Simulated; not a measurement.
Relax this structure to zero stress and force, keeping its symmetry:

```yaml
crystal:
  lattice:
    - [3.56060, 0.00000, 0.00000]
    - [-1.78030, 3.08357, 0.00000]
    - [0.00000, 0.00000, 17.38239]
  atoms:
    - { symbol: Te, position: [0.33333, 0.66667, 0.89683] }
    - { symbol: Te, position: [0.33333, 0.66667, 0.10317] }
    - { symbol: W, position: [0.00000, 0.00000, 0.00000] }
```

Computed with DFT PBE+D3(BJ), scalar-relativistic, plane waves, PAW.

Plane waves to 420 eV, a k mesh through Γ of 9×9×2 on the computed 3-atom cell and Gaussian smearing (0.02 eV); no spin polarisation.

Question: What does it relax to?

Answer: The volume falls by 1.93 Å³/atom to 61.68 Å³/atom, and the energy falls by 5.6 meV/atom. Final structure:
```xyz
3
Lattice="3.5093 0.0000 0.0000 -1.7546 3.0391 0.0000 0.0000 0.0000 17.3504" Properties=species:S:1:pos:R:3 pbc="T T T"
Te    0.0000    2.0261   15.5259
Te    0.0000    2.0261    1.8244
W     0.0000    0.0000    0.0000
```

Course of the relaxation (steps run on the plane waves of an earlier cell, and the basis is chosen afresh near the end, so energy and pressure can step there; trial steps that raised the energy were taken back; energies are free energies):

| step | E − E_final (meV/atom) | largest force component (eV/Å) | P (GPa) | V (Å³/atom) |
| --- | --- | --- | --- | --- |
| 1 | 5.6 | 0.156 | -0.31 | 63.62 |
| 2 | 13.2 | 0.601 | -0.58 | 60.15 |
| 3 | -0.1 | 0.043 | -0.14 | 61.87 |
| 4 | -0.2 | 0.003 | -0.01 | 61.68 |
| 5 | 0.0 | 0.003 | -0.01 | 61.68 |

Spin–orbit coupling is left out, which can shift energies with elements as heavy as these. An atom lies near a switch of its D3 coefficient C6 between reference coordination numbers, so the dispersion energy changes steeply there and can make or shift the minimum.

A run of the PBE+D3(BJ) cell relaxation behind this (3 atoms in its input) took 69 s of wall time on one thread of Intel Xeon Platinum 8375C (Ice Lake). The command was `dft run input.yaml --threads 1 --pin off --max-ram 2560MiB --backend cpu --events-out ev --progress --plain --runs-dir out`. The host was shared, and the program was a development build.
